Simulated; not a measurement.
# TlBr with a Tl vacancy: Gradients around a point defect

Defect: a Tl vacancy, cell charge -1, 23 atoms; a supercell of TlBr (space group Cmcm) built from a Materials Project structure (computed, not necessarily an observed phase), with the ions relaxed around the defect (PBE).

Space group Amm2 (No. 38); a = 9.9435, b = 13.2585, c = 12.4445 Å.

| site | Wyckoff | site symmetry | x | y | z |
| --- | --- | --- | --- | --- | --- |
| Tl1 | 2a | mm2 | 0.0000 | 0.5000 | 0.2214 |
| Tl2 | 4e | m.. | 0.5000 | 0.6728 | 0.7232 |
| Tl3 | 4d | m.. | 0.0000 | 0.6655 | 0.7199 |
| Tl6 | 4c | .m. | 0.7400 | 0.5000 | 0.4336 |
| Tl8 | 8f | 1 | 0.7453 | 0.6634 | 0.9520 |
| Br12 | 4c | .m. | 0.7446 | 0.5000 | 0.6926 |
| Br14 | 8f | 1 | 0.7554 | 0.6683 | 0.2012 |
| Br18 | 2b | mm2 | 0.5000 | 0.5000 | 0.9639 |
| Br19 | 2a | mm2 | 0.0000 | 0.5000 | 0.9675 |
| Br20 | 4e | m.. | 0.5000 | 0.6685 | 0.4699 |
| Br21 | 4d | m.. | 0.0000 | 0.6658 | 0.4667 |

One atom of each set is listed; the run and its k-mesh use a cell of 23 atoms with edges of 9.09, 12.44, 9.94 Å.

The vacancy sits at fractional position (0.5000, 0.5000, 0.2223).

All values are calculated (DFT, PBE, plane waves and PAW, scalar-relativistic, 420 eV cutoff, Γ-centred 3×3×2 k-points, Fermi–Dirac smearing 0.01 eV, cell charge -1), not measured.

V_zz is the principal component of the electric field gradient with the largest magnitude, η = (V_xx − V_yy)/V_zz and C_Q = eQV_zz/h.

Moments used: Q(79Br) = 308.7 mb. A dash for C_Q marks nuclei without such a moment.

(1) List the sites by distance from the defect with their parameters.

Results:

(1) The run is not spin-polarised.

| site | atoms alike | distance (Å) | V_zz (10²¹ V/m²) | η | C_Q (MHz) |
| --- | --- | --- | --- | --- | --- |
| Br18 | 1 | 3.22 | -11.74 | 0.20 | -87.6 |
| Br14 | 4 | 3.39 | -5.45 | 0.09 | -40.6 |
| Tl6 | 2 | 3.55 | -2.12 | 0.39 | – |
| Br20 | 2 | 3.81 | -2.22 | 0.73 | -16.6 |
| Tl2 | 2 | 4.34 | 2.67 | 0.04 | – |
| Tl8 | 4 | 4.69 | 4.15 | 0.60 | – |
| Tl1 | 1 | 4.97 | -1.60 | 0.01 | – |
| Br19 | 1 | 5.90 | 2.20 | 0.64 | 16.4 |
| Br21 | 2 | 6.23 | -1.63 | 0.29 | -12.2 |
| Br12 | 2 | 6.34 | 1.32 | 0.56 | 9.83 |
| Tl3 | 2 | 6.66 | 2.43 | 0.45 | – |

In the pure host the sites of Br and Tl aren't cubic and carry a gradient already, which isn't given here, so their values aren't the defect's effect alone.

The defect repeats with the cell of 23 atoms, so it feels its images. Tl1, Br19, Br21, Br12 and Tl3 lie about as near to a second image as to the first, so V_zz and η there (zeros too) aren't those beside a lone defect. A uniform background compensates the cell's charge. Spin–orbit coupling is left out, which by the program's warning shifts gradients at and beside Tl by some per cent, and by up to a factor of two.

Cost: the run behind this (23 atoms in its input) took 2.4 min (wall time) on one thread of Intel Xeon 6975P-C (Granite Rapids). Launch command: `dft run input.yaml --threads 1 --pin off --max-ram 3072MiB --backend cpu --events-out ev --progress --plain --runs-dir out`. The machine was shared with other jobs. The program was a development build.
